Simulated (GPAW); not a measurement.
# TaSe2 (P-3m1) in GPAW: further runs

Aim: see how the results for TaSe2 move with the level of theory and the settings. Levels: PBE+U, PBE. Tasks: single point.

Everything below comes from runs of GPAW 26.7.0. Logs are shortened: lines on timing, memory, paths and dates and some standing lists are left out, and cuts for length are marked. The log counts tension as positive stress, the text compression.

### 1 Starting point

Symmetry: P-3m1, No. 164, trigonal system. The conventional cell has a = 3.510 Å, b = 3.510 Å, c = 6.600 Å, α = 90.00°, β = 90.00°, γ = 120.00°. Ta (site symmetry -3m) has 6 Se at 2.60 Å as nearest neighbours. Se (site symmetry 3m) has 3 Ta at 2.60 Å as nearest neighbours.

The cell is a database's computed one.

### 2 Single point, PBE+U

Input file run.py:

```python
from ase.dft.bandgap import bandgap
from ase.io import write
from ase.spacegroup import crystal
from ase.units import GPa
from gpaw import GPAW, PW, setup_paths

setup_paths.insert(0, '.')

# Ta 1a
# Se 2d
atoms = crystal(['Ta', 'Se'],
                basis=[[0.0, 0.0, 0.0],
                       [0.3333333333, 0.6666666667, 0.24660727]],
                spacegroup=164, setting=1,  # P-3m1
                cellpar=[3.50984768, 3.50984768, 6.59959885, 90.0, 90.0, 120.0],
                primitive_cell=True)

calc = GPAW(mode=PW(500),
            xc='PBE',
            kpts={'size': (7, 7, 4), 'gamma': True},
            occupations={'name': 'fermi-dirac', 'width': 0.05},
            setups={'Se': 'jth', 'Ta': 'jth:d,3.5'},
            nbands=-13,
            maxiter=120,
            txt='gpaw.txt')
atoms.calc = calc
energy = atoms.get_potential_energy()
forces = atoms.get_forces()
stress = atoms.get_stress()
calc.write('gs.gpw')
write('result.traj', atoms)
print(f'Energy: {energy:.6f} eV')
print('Forces (eV/A):')
print(forces.round(4))
print('Stress (GPa):', (stress / GPa).round(3))
print('Fermi level:', round(calc.get_fermi_level(), 4), 'eV')
print(f'Gap: {bandgap(calc)[0]:.4f} eV, direct: {bandgap(calc, direct=True)[0]:.4f} eV')
```

Potentials or basis: JTH PAW 2.0, PBE, pw.

Command:

```console
OMP_NUM_THREADS=1 python run.py
```

gpaw.txt:

```text
__  _  _
 | _ |_)|_||  |
 |__||  | ||/\| - 26.7.0

Input parameters:
  mode=PW(ecut=500.0),
  kpts=MonkhorstPack(size=(7, 7, 4), gamma=True),
  maxiter=120,
  nbands=-13,
  occupations=Occupations(name='fermi-dirac', width=0.05),
  setups={'Se': 'jth', 'Ta': 'jth:d,3.5'},
  xc=XC(name='PBE')

Diagonalizing LCAO Hamiltonian
Converting LCAO to pw mode

            Se

         Se

       Ta

Atoms  # Å, Bohr magnetons
|   | symbol |         x |        y |        z |    initial magnetic moments |
|---|--------|-----------|----------|----------|-----------------------------|
| 0 |     Ta |  0.000000 | 0.000000 | 0.000000 | ( 0.0000,  0.0000,  0.0000) |
| 1 |     Se | -0.000000 | 2.026412 | 1.627509 | ( 0.0000,  0.0000,  0.0000) |
| 2 |     Se |  1.754924 | 1.013206 | 4.972090 | ( 0.0000,  0.0000,  0.0000) |

Unit cell  # Å
| periodic |         x |        y |        z |  lengths |     angles |
|----------|-----------|----------|----------|----------|------------|
|      yes |  3.509848 | 0.000000 | 0.000000 | 3.509848 |  90.000000 |
|      yes | -1.754924 | 3.039617 | 0.000000 | 3.509848 |  90.000000 |
|      yes |  0.000000 | 0.000000 | 6.599599 | 6.599599 | 120.000000 |

Number of symmetries: 12
Symmetry operations  # r_c * U_cc + t_c -> r_c
|    | kind |            matrix            |
|----|------|------------------------------|
|  0 |  σ   |  1, 1, 0,  0,-1, 0,  0, 0, 1 |
|  1 |  S6  |  1, 1, 0, -1, 0, 0,  0, 0,-1 |
|  2 |  E   |  1, 0, 0,  0, 1, 0,  0, 0, 1 |
|  3 |  C2  |  1, 0, 0, -1,-1, 0,  0, 0,-1 |
|  4 |  C2  |  0, 1, 0,  1, 0, 0,  0, 0,-1 |
|  5 |  C3  |  0, 1, 0, -1,-1, 0,  0, 0, 1 |
|  6 |  S6  |  0,-1, 0,  1, 1, 0,  0, 0,-1 |
|  7 |  σ   |  0,-1, 0, -1, 0, 0,  0, 0, 1 |
|  8 |  σ   | -1, 0, 0,  1, 1, 0,  0, 0, 1 |
|  9 |  i   | -1, 0, 0,  0,-1, 0,  0, 0,-1 |
| 10 |  C3  | -1,-1, 0,  1, 0, 0,  0, 0, 1 |
| 11 |  C2  | -1,-1, 0,  0, 1, 0,  0, 0,-1 |

BZ-sampling:
  Number of BZ points: 196
  Number of IBZ points: 28

  Monkhorst-Pack size: [7, 7, 4]
  Monkhorst-Pack shift: [0.0, 0.0, 0.125]

K-points  # in reciprocal-cell coordinates
|     |                                coordinates |     weight |
|-----|--------------------------------------------|------------|
|   0 | (  0.00000000,   0.00000000,   0.00000000) | 0.00510204 |
|   1 | (  0.00000000,   0.00000000,   0.25000000) | 0.01020408 |
|   2 | (  0.00000000,   0.00000000,   0.50000000) | 0.00510204 |
|   3 | (  0.14285714,   0.00000000,  -0.25000000) | 0.03061224 |
|   4 | (  0.14285714,   0.00000000,   0.00000000) | 0.03061224 |
|   5 | (  0.14285714,   0.00000000,   0.25000000) | 0.03061224 |
|   6 | (  0.14285714,   0.00000000,   0.50000000) | 0.03061224 |
|   7 | (  0.28571429,  -0.14285714,   0.00000000) | 0.03061224 |
|   8 | (  0.28571429,  -0.14285714,   0.25000000) | 0.06122449 |
|   9 | (  0.28571429,  -0.14285714,   0.50000000) | 0.03061224 |
| ... |                                            |            |
|  27 | (  0.42857143,   0.42857143,   0.50000000) | 0.03061224 |

Plane wave coefficients: 1809
Cutoff: 500.0 eV

Spin-components: 1 (collinear spins)
Bands:           25
Projectors:      14
Spin-degeneracy: 2
Datatype:        complex128

Parallelization:
  kpt:    1
  domain: 1
  band:   1

Density:
  Valence electrons: 25.0
  Components: 1
  Grid points: [20 20 35]
  Charge: 0.0  # |e|

Potential:
  Grid points: [20 20 35]

species:
  Ta:
    name:    Tantalum
    Z:       73.0
    valence: 13
    core:    60
    charge:  0.0  # [|e|]
    Hubbard: {U: 3.5,  # eV
              l: 2,
              scale: True}
    compensation charges:
      type: sinc
      rc: 1.12  # [Å]
      lmax: 2
    cutoffs:
      filter: 1.28  # [Å]
      core: 3.50  # [Å]
    projectors
    | kind |    occ | energy [eV] | rcut [Å] |
    |------|--------|-------------|----------|
    |   5s |  2.000 |     -73.003 |    1.172 |
    |   6s |  2.000 |      -5.443 |    1.172 |
    |   5p |  6.000 |     -39.399 |    1.272 |
    |   6p |  0.000 |      -1.391 |    1.272 |
    |   5d |  3.000 |      -3.591 |    1.172 |
    |    d |        |       4.082 |    1.172 |

    Using partial waves for Ta as LCAO basis

  Se:
    name:    Selenium
    Z:       34.0
    valence: 6
    core:    28
    charge:  0.0  # [|e|]
    compensation charges:
      type: bessel
      rc: 1.06  # [Å]
      lmax: 2
    cutoffs:
      filter: 1.17  # [Å]
      core: 2.70  # [Å]
    projectors
    | kind |    occ | energy [eV] | rcut [Å] |
    |------|--------|-------------|----------|
    |   4s |  2.000 |     -17.287 |    1.170 |
    |    s |        |      20.409 |    1.170 |
    |   4p |  4.000 |      -6.511 |    1.008 |
    |    p |        |      40.817 |    1.008 |

    Using partial waves for Se as LCAO basis

Reference energy: -556867.036147  # eV

eigensolver:
  PPCG
  Converge bands: occupied
  niter=2

density mixing:
  MSR1-Mixer
  Pratt-step length: 0.05
  Maximum mixing coefficient: 0.75
  Old densities: 10
  SVD Regularization: 0.005
  Good broyden scale: 1.0
  Trust region scale: 1.0
  Backstep threshold: 4.0
  History deletion threshold: 6.0
  Fourier metric: weight=20.0, sigma=0.015

occupation numbers:
  Fermi-Dirac:
    width: 0.0500  # eV

poisson solver:
  ecut: 4000.0  # eV

xc functional:
  name: PBE with 2 nearest neighbor stencil

convergence criteria:
- Maximum [total energy] change in last 3 cyles: 0.0005 eV / valence electron
- Maximum integral of absolute [dens]ity change: 0.0001 electrons / valence electron
- Maximum integral of absolute [eigenst]ate change: 4e-08 eV^2 / valence electron
maximum number of iterations: 120

SCF iterations
|iter     | |      energy | eigst |  dens |
|---------|-|-------------|-------|-------|
|iter:   1| |  -15.917595 | -0.10 |       |
|iter:   2| |  -15.731486 | -2.30 | -1.08 |
|iter:   3| |  -15.230992 | -1.51 | -1.12 |
|iter:   4| |  -15.217776 | -2.62 | -1.58 |
|iter:   5| |  -15.223652 | -3.44 | -1.93 |
|iter:   6| |  -15.220729c| -3.70 | -2.13 |
|iter:   7| |  -15.221125c| -5.32 | -3.01 |
|iter:   8| |  -15.221257c| -5.71 | -3.37 |
|iter:   9| |  -15.221259c| -6.28 | -3.79 |
|iter:  10| |  -15.221248c| -7.06 | -4.15c|
|iter:  11| |  -15.221244c| -7.99c| -4.68c|

Converged in 11 steps
Energy contributions relative to reference atoms: (reference = -556867.036147)

Energy contributions:
  Kinetic:          21.193325
  Coulomb:         -23.483143
  Zero:              0.946740
  External:          0.000000
  Xc:              -13.867391
  Entropy:          -0.021549
  Spinorbit:         0.000000
  ----------------------------
  Free energy:     -15.232019
  Extrapolated:    -15.221244

dipole moment: (-12.109240, -20.973819, -45.538230)  # |e|*Ang

Fermi level: 5.707
Eigenvalues  # (at kpt = [0.000, 0.000, 0.000])
| band index |      eig [eV] | occ [0-2] |
|------------|---------------|-----------|
|          0 |       -64.369 |     2.000 |
|        ... |               |           |
|          5 |        -7.946 |     2.000 |
|          6 |        -1.031 |     2.000 |
|          7 |         2.228 |     2.000 |
|          8 |         2.228 |     2.000 |
|          9 |         4.019 |     2.000 |
|         10 |         5.212 |     2.000 |
[... 8 lines left out ...]
|         19 |        14.424 |     0.000 |
|         20 |        14.424 |     0.000 |
|        ... |               |           |
|         24 |        18.795 |     0.000 |

No gap
No difference between direct/indirect transitions

Forces  # eV/Ang
|        x |        y |        z |
|----------|----------|----------|
|  0.00000 |  0.00000 |  0.00000 |  # Ta   0
| -0.00000 |  0.00000 |  0.45557 |  # Se   1
|  0.00000 | -0.00000 | -0.45557 |  # Se   2

Stress tensor  # eV/Ang^3
|         x |         y |         z |
|-----------|-----------|-----------|
| -0.022245 |  0.000000 |  0.000000 |
|  0.000000 | -0.022245 | -0.000000 |
|  0.000000 |  0.000000 | -0.026276 |

# Writing to gs.gpw (mode='')
```

stdout:

```text
Energy: -15.221244 eV
Forces (eV/A):
[[ 0.      0.      0.    ]
 [-0.      0.      0.4556]
 [ 0.     -0.     -0.4556]]
Stress (GPa): [-3.564 -3.564 -4.21  -0.     0.     0.   ]
Fermi level: 5.7071 eV
Gap: 0.0000 eV, direct: 0.0000 eV
```

Run time: 21 s. Hardware: 1 thread of Arm Neoverse V2, shared host; peak memory 0.19 GiB.

What came out:

| Quantity | Value |
| --- | --- |
| Free energy | -15.2320 eV |
| Pressure | 3.8 GPa |
| Largest force | 0.456 eV/Å |
| Band gap on the k mesh | none (metal or under the smearing width) |

Forces on the atoms (eV/Å):
```
Ta   0.000  0.000  0.000
Se   0.000  0.000  0.456
Se   0.000  0.000 -0.456
```

Caveat: the cutoff is short for stress and forces, so pressures can be off by a GPa or more; the program truncates these outside data sets; this functional lacks dispersion, which binds the layers, so the pressure and a relaxed spacing across them are unreliable; U without spin polarisation on a metal has little footing.

[end of part 1 of 2]
